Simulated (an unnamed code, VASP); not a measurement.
# Cross-check of B27P26 (V_P) between VASP and the unnamed code

One calculation is typed for both programs; each brings its own data sets. How far apart do they land? The cell is taken from a series of runs on this material, whose earlier steps may have relaxed, scaled, displaced or heated it; both programs get it as it stands.

Program: the unnamed code. Level of theory: plane waves, with VASP 6.6.1 beside it; r2SCAN. Results are calculated unless marked as measured.

## (1) Starting point

The cell holds 53 atoms: 27 B and 26 P. Its edges and angles: a = 9.912 Å, b = 9.912 Å, c = 9.912 Å, α = 60.0°, β = 60.0°, γ = 60.0°. It derives from BP (BP (F-43m)). Nearest the centre at fractional (0.250, 0.583, 0.583): B15 at 2.23 Å, B17 at 2.23 Å, B9 at 2.24 Å, B18 at 2.30 Å, P37 at 3.27 Å, P30 at 3.27 Å, P39 at 3.28 Å, P29 at 3.28 Å.

Structure file:

```xyz
53
Lattice="0.0000 7.0087 7.0087 7.0087 0.0000 7.0087 7.0087 7.0087 0.0000" Properties=species:S:1:pos:R:3 pbc="T T T"
B     0.0049    7.0057    7.0099
B     9.3444    2.3416    7.0053
B    11.6788    4.6758    7.0035
B     9.3444    7.0009    2.3461
B     4.6761    9.3412    9.3452
B     7.0168    4.6734    2.3456
B    11.6789    6.9998    4.6798
B     7.0164    2.3409    4.6773
B     9.4692   11.5553   11.5592
B     0.0155    2.3329    2.3368
B     9.3427    4.6758    9.3394
B     4.6779    6.9948    2.3381
B     9.3434    9.3358    4.6800
B     4.6841    4.6729    4.6774
B     6.8898    7.1255    4.5506
B     4.6776    2.3345    6.9995
B     6.8897    4.5465    7.1295
B     9.5080    7.1643    7.1681
B     7.0125   11.6777    4.6730
B     2.3404    7.0059    4.6743
B     4.6766    9.3420    4.6853
B     2.3406    4.6698    7.0099
B     4.6849    7.0010    7.0054
B     7.0191    9.3354    7.0036
B     4.6764    4.6810    9.3460
B     7.0193    6.9996    9.3395
B     9.3382    9.3426    9.3469
P     3.5050    3.5012    3.5045
P     5.8611    5.8432    3.5223
P     8.1707    8.1552    3.5240
P     5.8609    3.5174    5.8476
P    10.5073    8.1637    5.8562
P     8.1702    3.5194    8.1592
P    10.5066    5.8518    8.1674
P    12.8535    8.1743    8.1777
P     3.5101    5.8380    5.8419
P     5.8631    8.1546    5.8313
P     8.1805   10.5080    5.8411
P     5.8630    5.8271    8.1595
P     8.1953    8.1633    8.1673
P    10.5173   10.5097    8.1782
P     8.1804    5.8369   10.5122
P    10.5177    8.1740   10.5141
P    12.8528   10.5096   10.5134
P     3.5064    8.1718    8.1760
P     5.8442   10.5096    8.1746
P     8.1816   12.8464    8.1798
P     5.8442    8.1698   10.5134
P     8.1868   10.5267   10.5310
P    10.4986   12.8361   10.5326
P     8.1811    8.1758   12.8508
P    10.4979   10.5287   12.8399
P    12.8514   12.8460   12.8496
```

## (2) the unnamed code: single point, r2SCAN

The unnamed code runs on its PAW soft_1 files.

With cell and atoms fixed, the geometry can't cause a difference; cores, projectors, grids and the points listed under the comparison can.

input.yaml

```yaml
crystal:
  checkpoint: "../qm1.relax.run"
  host: checkpoint
basis:
  ecutwfc: 500
  xc_grid: 2
hamiltonian:
  xc: r2scan
  pseudopotentials: { kind: paw, paw: { folder: soft_1 } }
kpoints:
  mp_grid: { grid: [2, 2, 2], shift: [0.5, 0.5, 0.5] }
scf:
  occupations: { method: fixed }
  max_iter: 80
output:
  forces: true
  eigenvalues: true
  charged_corrections: { defect_position: [0.25, 0.583333, 0.583333] }
checkpoint:
  read: "../qm1.relax.run"
  write: "../qm1.point_neutral.run"
  compress: false
  write_wavefunctions: false
  write_every: 100000
magnetization:
  spin_polarized: true
  initial_magnetization: 1
  spin_locking: { lock_magnetization: hard }
```

Launch:

```
$ dft run input.yaml --threads 4 --pin off --max-ram 7536MiB --backend cpu --events-out ev --progress --plain --runs-dir out
```

Numbers of over 12 decimals in the logs are rounded to 6 here.

Log:

```text
Warning: This run holds its total moment fixed (magnetization.spin_locking.lock_magnetization: hard) and mixes its density by anderson or broyden (scf.mixing.algorithm, typed or taken by auto). Slabs with a fixed moment have converged under broyden above another state at the same moment, at the default mixing steps and at smaller ones, and under scf.lower_state_search: standard, light or off a state that such a mixer [...]
checkpoint.read: the saved state was converged at a total charge of -1 e, and this run's is 0 e: a saved density that it takes is scaled to its electron count
crystal.checkpoint: the structure is that of <dir>, a `relax` run, at its step 6: its result, under r2scan at a charge of -1 e; 53 atoms read, 0 with a starting moment; this deck's charge is 0 e; crystal.structure_sha256 for this input is
Engine: dft, aarch64-unknown-linux-gnu
Pseudopotentials: kind: paw
Pseudopotential: B, paw, valence charge 3, recommended cutoff 500 eV (meta_gga), soft_1/B.paw
Pseudopotential: P, paw, valence charge 5, recommended cutoff 500 eV (meta_gga), soft_1/P.paw
Functional definition: r2SCAN
  parameter k0 = 0.174
  parameter k1 = 0.065
  parameter a1 = 4.9479
  exchange = r2scan_x(k0 = k0, k1 = k1, a1 = a1)
  correlation = r2scan_c
Crystal: 53 atoms, lattice volume = 688.559 Å³
Basis set: ecut = 500 eV, 17477 PW (Γ), exchange–correlation on 150×150×150 points (8 copies of the dense FFT grid, shifted against one another)
Bands: 159, of which v1, the nominal top of the filled ones, is band 106 counted from 1 (105 counted from 0)
Symmetry: 1 space group operations
Space group: P1 (ITA 1), of the structure as read, at distance tolerance 8.8e-5 Å
Magnetic group: BNS 1.1 (UNI 1), of the structure as read, at distance tolerance 8.8e-5 Å
k-points: 4 of 8 (time reversal used)
Non-local potential: B, projectors of the file, l = 0: 2, l = 1: 2, l = 2: 1
Non-local potential: P, projectors of the file, l = 0: 2, l = 1: 2, l = 2: 1
PAW form: soft (Blöchl's): semilocal exchange-correlation on the pseudo side does not see the compensation charge
PAW frozen core: B, regenerated for the run's functional (the file was generated under x = pbe(κ = 0.804, μ = 0.219515), c = pbe(β = 0.066725))
PAW frozen core: P, regenerated for the run's functional (the file was generated under x = pbe(κ = 0.804, μ = 0.219515), c = pbe(β = 0.066725))
PAW one-centre angular grid: B, 302 points (default); XC on 223 of its mesh's 2233 points in the sphere
PAW one-centre angular grid: P, 302 points (default); XC on 160 Gauss nodes
Initial density: read from a saved state, or passed on in memory by an earlier SCF of this step, an earlier step, the calling program or the single point that the run made first
Starting moments: Σ|m| = 1 μB on 53 of 53 sites; this step starts from the density that it was given
Initial wavefunctions: those read from a saved state, or passed on in memory by an earlier step or the calling program
Functional: x = r2scan, c = r2scan; τ floored in thin density (d = 2e-4 eV/Å³)
iter 1 solved again at ethr=2.95e-4 eV; its pass at ethr=3.10e-3 eV (dr2=6.21e-1 eV) is discarded
SCF iter   1: F=—  HF=-23983.131632 eV  |F-HF|=—  |Δ(HF+E_count)|=         —  Δρ=4.17e-3 (↑1.11e-3 ↓4.17e-3)  dr2=6.12e-1  dr2_τ=2.20e-3  dr2_m=2.81e-2  M=1.000 μB ∫|m|=1.000 μB  β_m=0.30  ethr=2.95e-4  ⟨swp⟩=1.0  Hψ=3536  notcnv=0  defer=12
preconditioner: auto → Resta (q_TF=auto, 2.240 Å⁻¹)  ε∞=4.6  [insulator: Δε(μ)=0.285 eV  Ē_g=10.797 eV  n_scr=136 (ndim 8)  ℏωp=20.6 eV  f_vac=0.000  ε∞_Penn≈4.6]
spin=Collinear: Resta preconditioning applied to the charge; magnetization (m = ρ↑ − ρ↓) channel mixes plain (no charge-response kernel on spin).
SCF iter   2: F=—  HF=-23983.084309 eV  |F-HF|=—  |Δ(HF+E_count)|=   4.73e-2  Δρ=3.00e-3 (↑9.24e-4 ↓3.00e-3)  dr2=2.19e-1  dr2_τ=2.94e-4  dr2_m=1.85e-2  M=1.000 μB ∫|m|=1.004 μB  β_m=0.67  ethr=2.90e-4  ⟨swp⟩=2.4  Hψ=945  notcnv=0  defer=32  κ⁻¹=1.0e0(r=1)
SCF iter   3: F=—  HF=-23983.123862 eV  |F-HF|=—  |Δ(HF+E_count)|=   3.96e-2  Δρ=1.08e-3 (↑7.82e-4 ↓1.08e-3)  dr2=1.88e-2  dr2_τ=2.99e-5  dr2_m=3.11e-3  M=1.000 μB ∫|m|=1.077 μB  β_m=1.20  ethr=1.04e-4  ⟨swp⟩=3.5  Hψ=1801  notcnv=0  defer=401  κ⁻¹=1.8e-2(r=2)
SCF iter   4: F=—  HF=-23983.139555 eV  |F-HF|=—  |Δ(HF+E_count)|=   1.57e-2  Δρ=4.36e-4 (↑4.36e-4 ↓3.64e-4)  dr2=6.12e-3  dr2_τ=1.87e-5  dr2_m=1.07e-4  M=1.000 μB ∫|m|=1.170 μB  β_m=1.20  ethr=8.91e-6  ⟨swp⟩=4.0  Hψ=1892  notcnv=0  defer=411  κ⁻¹=8.6e-3(r=3)
[...]
atom   3  B     -0.05135422    -0.04001097    -0.05049093
  atom   4  P     -0.08921000    -0.26016442    -0.09726554
  atom   5  B      0.02488234     0.05498657    -0.03037056
  atom   6  P      0.29886432     0.11957272    -0.12606580
  atom   7  B     -0.04725185    -0.04635216    -0.04561850
  atom   8  P     -0.08980201    -0.08411789    -0.26308987
  atom   9  B     -0.00896461    -0.00623759    -0.00647287
  atom  10  B      0.04983329     0.04978913    -0.06991211
  atom  11  P      0.09804484     0.10100760    -0.32836836
  atom  12  B      0.02654554    -0.03306691     0.05507529
  atom  13  P      0.30553075    -0.11885428     0.11921241
  atom  14  B      0.05270388    -0.06552919     0.05272308
  atom  15  P      0.10522118    -0.32474914     0.10079390
  atom  16  B      0.06678476    -0.08812231    -0.09020925
  atom  17  P      0.03978070    -0.04250869    -0.02659982
  atom  18  B     -0.22794050     0.00516603     0.01036893
  atom  19  P     -0.00097144    -0.02025454    -0.01305402
  atom  20  B     -0.03174055     0.05351629     0.02468775
  atom  21  P     -0.12683239     0.13026233     0.30662412
  atom  22  B      0.03260964     0.23198623     0.03777358
  atom  23  P      0.00019410     0.03088187     0.00201464
  atom  24  B     -0.03481464     0.02377095     0.05187763
  atom  25  P     -0.12465730     0.30163332     0.11471637
  atom  26  B     -0.06406687     0.05520823     0.05166955
[...]
atom  46  B      0.05470352     0.02448996    -0.03172896
  atom  47  P      0.12019616     0.29912662    -0.12469012
  atom  48  B      0.00323423    -0.22892236     0.00395138
  atom  49  P     -0.01430083    -0.00757214    -0.01984667
  atom  50  B      0.05415722    -0.03550770     0.02605702
  atom  51  P      0.13212820    -0.12947675     0.30607875
  atom  52  B      0.23228458     0.03668890     0.03814738
  atom  53  P      0.03066945    -0.00339141     0.00433602
  max |Σ_I F_I| component: 2.93e-3 eV/Å
--- Band table (eV; the first three rows and the last of 8) ---
  k-point 0 ↑: bands = [... 102 lower, 6.7307, 7.2236, 7.2239, 8.8385, 9.1668, 9.1679, 9.7066, 9.7069, ... 49 higher]
  k-point 1 ↑: bands = [... 102 lower, 6.7280, 6.9599, 7.3903, 8.2766, 9.0880, 9.1220, 9.6647, 10.4073, ... 49 higher]
  k-point 2 ↑: bands = [... 102 lower, 6.7281, 6.9600, 7.3901, 8.2776, 9.0882, 9.1211, 9.6647, 10.4075, ... 49 higher]
  k-point 3 ↓: bands = [... 102 lower, 6.7631, 6.9834, 7.8764, 8.9188, 9.5496, 9.6960, 9.7635, 10.4204, ... 49 higher]
```

Wall time 2.1 min (4 threads of Arm Neoverse V1, shared host); peak memory 3.3 GiB.

Reading the cycles: dr2 is the Hartree energy of the density residual (eV), the measure of convergence; HF is the Harris–Foulkes estimate of the energy, which meets the free energy F at convergence.

## (3) VASP: single point, r2SCAN

The same cell, functional and mesh now go to VASP, with its own data sets.

Lines of VASP's logs that name or quote its potential files are left out.

INCAR

```
SYSTEM = B27P26
PREC = Accurate
ENCUT = 460
EDIFF = 1E-06
NELM = 200
ISMEAR = 0
SIGMA = 0.01
LREAL = Auto
ALGO = Normal
METAGGA = R2SCAN
LASPH = .TRUE.
NBANDS = 144
ISPIN = 2
MAGMOM = 0 0 0 0 0 0 0 0 0.1 0.01 0 0.01 0 0 0.1 0.01 0.1 0.07 0 0 0.01 0 0 0 0.01 0 0.01 -0 -0 -0 -0 -0 -0 -0 -0 -0 -0 -0 -0 -0 -0 -0 -0 -0 -0 -0 -0 -0 -0 -0 -0 -0 -0
LORBIT = 11
LWAVE = .FALSE.
LCHARG = .FALSE.
ISIF = 2
ISYM = 0
NUPDOWN = 1
GGA_COMPAT = .FALSE.
LMIXTAU = .TRUE.
KPAR = 4
```

POSCAR

```
B27P26
1.0
    0.0000000000      7.0086929125      7.0086929125
    7.0086929125      0.0000000000      7.0086929125
    7.0086929125      7.0086929125      0.0000000000
B P
27 26
Direct
    0.9995268195      0.0006440231      0.0000521395
    0.0001781212      0.9993330992      0.3339212477
    0.0000358434      0.9992250927      0.6671057157
    0.0001912855      0.3345571258      0.9987011269
    0.9994977344      0.3338799454      0.3333001969
    0.0001557017      0.3345193814      0.6666382277
    0.0000484557      0.6676708547      0.9986780633
    0.0001291201      0.6672246196      0.3338700412
    0.9734568800      0.6758161377      0.6752509616
    0.3320269535      0.0013835747      0.0008341341
    0.3333351923      0.9992139946      0.3338059466
    0.3320901850      0.0015070905      0.6659309182
    0.3333289868      0.3344131145      0.9987000092
    0.3328809029      0.3344842952      0.3338482927
    0.3414538194      0.3078217957      0.6752144667
    0.3321914829      0.6665037240      0.0008960365
    0.3414535064      0.6757875892      0.3072358013
    0.3441726833      0.6785769753      0.6780288061
    0.6661951643      0.0005527068      0.9999850715
    0.6662994579      0.0006286850      0.3333036061
    0.6670752408      0.0014239314      0.6658369764
    0.6662517859      0.3339167170      0.0000413571
    0.6649992458      0.3345352349      0.3339031894
    0.6648870437      0.3343884269      0.6670932768
    0.6670671454      0.6664156405      0.0008110917
    0.6648744414      0.6676829331      0.3338273780
    0.6671295373      0.6664919793      0.6658782751
    0.2497380011      0.2502821319      0.2498075493
    0.2500009031      0.2525652034      0.5837008303
    0.2502949004      0.2525122351      0.9132892662
    0.2499806400      0.5843513914      0.2518763732
    0.2505888423      0.5849690488      0.9142090816
    0.2502842152      0.9138712068      0.2518584575
    0.2505855241      0.9147400023      0.5843464227
    0.2495831666      0.9172113789      0.9167227054
    0.5828245983      0.2506921525      0.2501340156
    0.5794746833      0.2525298179      0.5840226659
    0.5827469589      0.2506608114      0.9165275883
    0.5795403430      0.5846638522      0.2518701164
    0.5803716603      0.5849328477      0.5843673483
    0.5828964758      0.5839752468      0.9166317298
    0.5827485489      0.9171251685      0.2500599894
    0.5828763985      0.9172753188      0.5833827205
    0.5828572956      0.9171870290      0.9166569918
    0.9161028510      0.2504423705      0.2498544841
    0.9160071925      0.2503407331      0.5835052155
    0.9163336636      0.2507648036      0.9165920563
    0.9159397343      0.5841137303      0.2497328569
    0.9182137709      0.5843540388      0.5837418569
    0.9181563676      0.5846405374      0.9132994288
    0.9164029079      0.9171483197      0.2501267893
    0.9181933218      0.9138091941      0.5840357697
    0.9163030258      0.9170818047      0.9165579779
```

KPOINTS

```
Points of the shifted mesh
8
Reciprocal
 0.2500000000  0.2500000000  0.2500000000 1
 0.2500000000  0.2500000000  0.7500000000 1
 0.2500000000  0.7500000000  0.2500000000 1
 0.2500000000  0.7500000000  0.7500000000 1
 0.7500000000  0.2500000000  0.2500000000 1
 0.7500000000  0.2500000000  0.7500000000 1
 0.7500000000  0.7500000000  0.2500000000 1
 0.7500000000  0.7500000000  0.7500000000 1
```

PAW data sets: B and P (PBE family, release 64).

Launch:

```
$ mpirun -np 8 vasp_std
```

Log:

```text
[banner, memory and clock lines left out]
running    8 mpi-ranks, on    1 nodes
[...]
|                                                                             |
|           W    W    AA    RRRRR   N    N  II  N    N   GGGG   !!!           |
|           W    W   A  A   R    R  NN   N  II  NN   N  G    G  !!!           |
|           W    W  A    A  R    R  N N  N  II  N N  N  G       !!!           |
|           W WW W  AAAAAA  RRRRR   N  N N  II  N  N N  G  GGG   !            |
|           WW  WW  A    A  R   R   N   NN  II  N   NN  G    G                |
|           W    W  A    A  R    R  N    N  II  N    N   GGGG   !!!           |
|                                                                             |
|     For optimal performance we recommend to set                             |
|       NCORE = 2 up to number-of-cores-per-socket                            |
|     NCORE specifies how many cores store one orbital (NPAR=cpu/NCORE).      |
|     This setting can greatly improve the performance of VASP for DFT.       |
[...]
|                                                                             |
|     You enforced a specific xc type in the INCAR file but a different       |
|     [... a line on the potential file left out ...]
|     I HOPE YOU KNOW WHAT YOU ARE DOING!                                     |
|                                                                             |

 LDA part: xc-table for (None), standard interpolation
 POSCAR, INCAR and KPOINTS ok, starting setup
[...]
entering main loop
       N       E                     dE             d eps       ncg     rms          rms(c)
DAV:   1     0.496434766657E+03    0.49643E+03   -0.87152E+04  4608   0.121E+03
DAV:   2    -0.432066180861E+03   -0.92850E+03   -0.87639E+03  5584   0.213E+02
DAV:   3    -0.494432606101E+03   -0.62366E+02   -0.61373E+02  5712   0.524E+01
DAV:   4    -0.495960415490E+03   -0.15278E+01   -0.15157E+01  5800   0.862E+00
[...]
DAV:  16    -0.450022333930E+03   -0.85807E-05   -0.53492E-05  5184   0.158E-02    0.750E-03
DAV:  17    -0.450022332224E+03    0.17056E-05   -0.62904E-06  5240   0.583E-03    0.556E-03
DAV:  18    -0.450022333187E+03   -0.96297E-06   -0.36672E-06  3840   0.401E-03
   1 F= -.45002233E+03 E0= -.45002233E+03  d E =-.112574E-20  mag=     1.0000
```

From OUTCAR (step 3):

```text
  FREE ENERGIE OF THE ION-ELECTRON SYSTEM (eV)
  ---------------------------------------------------
  free  energy   TOTEN  =      -450.0223331872 eV

  energy  without entropy=     -450.0223331872  energy(sigma->0) =     -450.02233319

 magnetization (x)
# of ion       s       p       d       tot
------------------------------------------
    1        0.000   0.002   0.000   0.002
    2        0.001   0.002   0.000   0.004
    3        0.001   0.002   0.000   0.003
    4        0.001   0.002   0.000   0.004
    5        0.000   0.001   0.000   0.001
    6        0.001   0.001   0.000   0.002
    7        0.001   0.002   0.000   0.003
    8        0.001   0.001   0.000   0.002
    9        0.022   0.092   0.000   0.114
   10        0.007   0.005   0.000   0.012
   11        0.001   0.002   0.000   0.003
   12        0.005   0.004   0.000   0.009
   13        0.001   0.002   0.000   0.003
[...]
--------------------------------------------------
tot          0.124   0.336   0.000   0.460

[... 1 further part left out ...]
```

The run ends at a pressure of -12.67 GPa, with forces up to 0.35 eV/Å.

## (4) Comparison

Known differences besides the potentials themselves: VASP starts from the moments at which the unnamed code ended; VASP keeps PBE cores, the unnamed code makes them for the functional; fixed occupations in the unnamed code, narrow Gaussian smearing in VASP; the cutoff is 500 eV in the unnamed code and 460 eV in VASP (PREC = Accurate, projectors in real space); site moments are counted in spheres of each program's own size. Total energies have different zeros and are not compared.

Compared:

| quantity | unnamed code | VASP | difference |
| --- | --- | --- | --- |
| total moment, fixed by the input (μB) | 1.00 | 1.00 | 0.00 |
| moment on B15 (μB) | 0.10 | 0.11 | -0.02 |
| moment on B9 (μB) | 0.10 | 0.11 | -0.02 |
| moment on B17 (μB) | 0.10 | 0.11 | -0.01 |
| moment on B18 (μB) | 0.07 | 0.08 | -0.01 |

Forces on 10 of the 53 atoms, those with the largest forces and the largest differences (eV/Å; atoms numbered as in POSCAR):

| atom | unnamed code x, y, z | VASP x, y, z |
| --- | --- | --- |
| B9 | 0.067, -0.088, -0.090 | 0.079, -0.099, -0.102 |
| B15 | -0.088, 0.071, -0.090 | -0.098, 0.081, -0.103 |
| B17 | -0.091, -0.092, 0.072 | -0.102, -0.105, 0.083 |
| P32 | 0.098, 0.101, -0.328 | 0.094, 0.098, -0.321 |
| P33 | 0.306, -0.119, 0.119 | 0.297, -0.115, 0.120 |
| P34 | 0.105, -0.325, 0.101 | 0.101, -0.318, 0.099 |
| P37 | -0.127, 0.130, 0.307 | -0.126, 0.129, 0.300 |
| P39 | -0.125, 0.302, 0.115 | -0.121, 0.295, 0.114 |
| P40 | -0.325, 0.102, 0.103 | -0.317, 0.095, 0.099 |
| P52 | 0.132, -0.129, 0.306 | 0.128, -0.126, 0.299 |

The forces differ by 4.1 meV/Å r.m.s., which is 3.8 % of the r.m.s. force of 0.108 eV/Å (both taken over all components).

## (5) Outcome

| Item | Value |
| --- | --- |
| r.m.s. force difference (single point, r2SCAN) | 4.1 meV/Å |

What this shows: The r.m.s. force difference is 4.1 meV/Å (single point, r2SCAN), within the 12 meV/Å picked in this series as the mark of a large difference. How closely two codes agree says nothing of how well the functional describes the real material.

[Lines on the potential files, build, host, timing and source positions are cut from VASP's logs without a mark.]

[Logs are printed without paths, hosts, clocks, repeated set-up lines and the standing remarks that a program may print on its own settings, such as how far it seeks lower states.]

[Hosts, paths, dates, database ids (printed as entryN), source tags and the programs' standing remarks are cut or masked in the printed files.]

[VASP runs that did not converge can be left out without a line of their own.]
